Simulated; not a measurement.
Crystal: LiO.

```
O Li
1.0
     2.67161    0.00000    0.00000
     0.00000    2.67161    0.00000
     0.00000    0.00000    2.13188
O Li
1 1
Cartesian
  1.3358 1.3358 1.0659
  0.0000 0.0000 0.0000
```

The cell comes from a database or a generator and needn't be the stable form of this composition.

A run of the program on this cell left the log below. Logs are shortened: lines on timing, memory, paths and dates and some standing lists are left out, and cuts for length are marked.

```text
Warning: RAYON_NUM_THREADS=2 ignored (pool sized by the plan → 2); use --threads N
Engine: dft, aarch64-unknown-linux-gnu
Pseudopotentials: kind: paw
Pseudopotential: O, paw, valence charge 6, recommended cutoff 500 eV (meta_gga), O.paw
Pseudopotential: Li, paw, valence charge 3, recommended cutoff 500 eV (meta_gga), Li.paw
Functional definition: r2SCAN
  parameter k0 = 0.174
  parameter k1 = 0.065
  parameter a1 = 4.9479
  exchange = r2scan_x(k0 = k0, k1 = k1, a1 = a1)
  correlation = r2scan_c
Crystal: 2 atoms, lattice volume = 15.216 Å³
Basis set: ecut = 500 eV, 379 PW (Γ), exchange–correlation on 80×80×64 points (64 copies of the dense FFT grid, shifted against one another)
Bands: 9, of which v1, the nominal top of the filled ones, is band 5 counted from 1 (4 counted from 0)
Symmetry: 16 space group operations
Space group: P4/mmm (ITA 123), of the structure as read, at distance tolerance 2.5e-5 Å
k-points: 147 of 1200
Non-local potential: O, projectors of the file, l = 0: 2, l = 1: 2, l = 2: 1
Non-local potential: Li, projectors of the file, l = 0: 3, l = 1: 2, l = 2: 1
PAW form: soft (Blöchl's): semilocal exchange-correlation on the pseudo side does not see the compensation charge
PAW frozen core: O, regenerated for the run's functional (the file was generated under x = pbe(κ = 0.804, μ = 0.2195149727645171), c = pbe(β = 0.06672455060314922))
PAW one-centre angular grid: O, 302 points (default); XC on 160 Gauss nodes
PAW one-centre angular grid: Li, 302 points (default); XC on 327 of its mesh's 2665 points in the sphere
Initial density: superposition of atomic densities (neutral atoms: chi_scale 0, normalization atom), corrected by the library's trained network
Initial wavefunctions: pseudopotential atomic-orbital guess
Functional: x = r2scan, c = r2scan; τ floored in thin density (d = 2e-4 eV/Å³)
SCF iter   1: F=—  HF=-773.202727 eV  |F-HF|=—  |Δ(HF+E_count)|=         —  Δρ=2.81e-2  dr2=2.98e-2  dr2_τ=2.97e-2  ethr=1.77e-3  ⟨swp⟩=5.4  Hψ=8212  notcnv=0
preconditioner: auto → none  [metal: Δε(μ)=0.060 eV  Ē_g=21.621 eV  σ=0.050 eV  W_gap=0.28  n_scr=4 (ndim 8)  ℏωp=25.2 eV  f_vac=0.000  D(μ)=0.80/eV (n_scr^D=6)  sad-step TF]
SCF iter   2: F=—  HF=-773.250954 eV  |F-HF|=—  |Δ(HF+E_count)|=   4.82e-2  Δρ=1.62e-2  dr2=1.11e-2  dr2_τ=5.85e-4  ethr=3.31e-4  ⟨swp⟩=3.0  Hψ=3563  notcnv=0  defer=42
SCF iter   3: F=—  HF=-773.249383 eV  |F-HF|=—  |Δ(HF+E_count)|=   1.57e-3  Δρ=4.12e-3  dr2=1.39e-3  dr2_τ=1.49e-4  ethr=1.24e-4  ⟨swp⟩=2.3  Hψ=2309  notcnv=0  defer=42
SCF iter   4: F=—  HF=-773.249046 eV  |F-HF|=—  |Δ(HF+E_count)|=   3.37e-4  Δρ=1.22e-3  dr2=5.59e-5  dr2_τ=4.47e-6  ethr=1.55e-5  ⟨swp⟩=2.6  Hψ=1905  notcnv=0  defer=42
SCF iter   5: F=—  HF=-773.249087 eV  |F-HF|=—  |Δ(HF+E_count)|=   4.12e-5  Δρ=1.28e-4  dr2=1.70e-6  dr2_τ=1.65e-7  ethr=6.21e-7  ⟨swp⟩=2.6  Hψ=1800  notcnv=0  defer=42
SCF iter   6: F=—  HF=-773.249088 eV  |F-HF|=—  |Δ(HF+E_count)|=   5.56e-7  Δρ=4.05e-5  dr2=1.91e-7  dr2_τ=9.01e-9  ethr=1.89e-8  ⟨swp⟩=2.1  Hψ=1705  notcnv=0  defer=42
[... 85 lines left out ...]
SCF converged after 4 iterations
Free energy (F): -773.292237 eV
Harris-Foulkes:  -773.292237 eV  (|F-HF|=2.16e-12)
Internal energy: -773.287594 eV  (E = F + TS)
E sigma→0 (E₀):  -773.289916 eV
Entropy (-TS):   -0.004643 eV (-2.321 meV/atom)
Fermi energy:    5.202346 eV
--- Per-component energies (eV) ---
  E_band       = -93.998298
  E_kinetic    = 197.232306
  E_local      = -372.152043  (includes V_loc(G=0)·N_el)
  E_nonlocal   = 14.676124
  E_hartree    = 115.700390
  E_xc         = -84.221201
  E_vxc        = -121.521930  (∫ρ·V_xc dr)
  E_paw        = -180.834232  (= ΣΔE_a)
  E_vpaw       = -51.599593  (= ΣTr[D̂ρ^β])
  E_aug_tail   = 0.000807  (compensation charges beyond the density's cutoff)
  E_vtau       = 7.965260  (kinetic-family band-sum trace: ∫τ·v_τ [+ j·A + Jᵃ·Aᵃ] dr)
  E_ewald      = -463.657806
  E_core_change = -0.031941  (= ΣΔE_core)
  E_smearing   = -0.004643  (= −TS)
  E_closure    = 0.000000  (closes the sum)
  Σ components = -773.292237   (vs F -773.292237, Δ=0.00e0)
--- Forces (eV/Å), atoms counted from 1 ---
  atom   1  O      0.00000000     0.00000000     0.00000000
  atom   2  Li    -0.00000000     0.00000000     0.00000000
  max |Σ_I F_I| component: 3.01e-30 eV/Å
--- Stress (GPa, compression-positive) ---
        2.000577       0.000000       0.000000
        0.000000       2.000577       0.000000
        0.000000       0.000000       2.001037
  P = ⅓ Tr σ = 2.0007 GPa (20.007 kbar)
--- Band table (eV; the first three rows and the last of 147) ---
  k-point 0: bands = ["-40.2562", "-14.9551", "3.2414", "3.2414", "8.2425", "15.0376", "20.5731", "25.6075", "25.6075"]
  k-point 1: bands = ["-40.2350", "-14.7981", "3.3635", "3.3635", "7.5307", "15.0848", "20.8364", "25.6718", "25.6718"]
  k-point 2: bands = ["-40.1771", "-14.3403", "3.7090", "3.7090", "5.7277", "15.1559", "21.6258", "25.8157", "25.8157"]
  k-point 146: bands = ["-39.8860", "-10.3328", "0.1143", "3.2328", "3.2328", "15.1175", "16.9478", "16.9478", "31.4745"]
--- Relaxed structure (7 steps of the walk, 7 accepted, 2 SCFs on fresh bases) ---
  F+E_penalty+E_count = -773.29223747 eV   max|allowed force component| = 1.652e-30 eV/Å   (the final SCF, on the basis selected at the relaxed cell)
  cell:  # Å, volume = 14.0455 Å³
    - [2.6439619058427297, -1.2490821159789377e-34, 0.0]
    - [-1.2490821159789377e-34, 2.6439619058427297, 0.0]
    - [0.0, 0.0, 2.0092159237752436]
  atoms:
    - { symbol: O, position: [0.5, 0.5, 0.5] }
    - { symbol: Li, position: [1.5206241026715113e-35, 0.0, 0.0] }
```

**Question.** Write the input and the command behind it.

**Answer.** Relaxation of cell and atoms with r2SCAN, no spin polarisation. The files as run (others can give the same):

input.yaml
```yaml
crystal:
  lattice:
    - [2.671606, 0.0, 0.0]
    - [0.0, 2.671606, 0.0]
    - [0.0, 0.0, 2.131882]
  atoms:
    - { symbol: O, position: [0.5, 0.5, 0.5] }
    - { symbol: Li, position: [0.0, 0.0, 0.0] }
hamiltonian:
  xc: r2scan
  pseudopotentials: { kind: paw }
kpoints:
  mp_grid: { grid: [10, 10, 12] }
scf:
  occupations: { method: fermi_dirac, width: 0.05 }
output:
  forces: true
  stress: true
  eigenvalues: true
  write_density: true
  write_potential: true
  elf: true
  volumetric_format: npy
relax:
  f_tol: 0.01
  max_steps: 40
  cell: { stress_tol: 0.05, p_target: 2.0 }
```

Potentials or basis: built-in PAW.
Run with:
```console
$ dft run input.yaml --threads 2 --pin off --max-ram 5632MiB --backend cpu --events-out ev --progress --plain --runs-dir out
```

Caveat: the plane-wave basis is chosen anew once the cell has moved, so the energies of steps on either side of that aren't comparable; an odd number of electrons without spin polarisation forces a metal; a magnetic or distorted state may lie lower; the PAW data sets come from PBE, with cores solved anew for the run's functional, which leaves a small shift of forces and pressure.

A run of the r2SCAN cell relaxation behind this (2 atoms in its input) took 15 s (wall time) on 2 threads of Arm Neoverse V1, with a peak memory of 0.33 GiB. The host was shared, so the time is rough. The program was a development build.
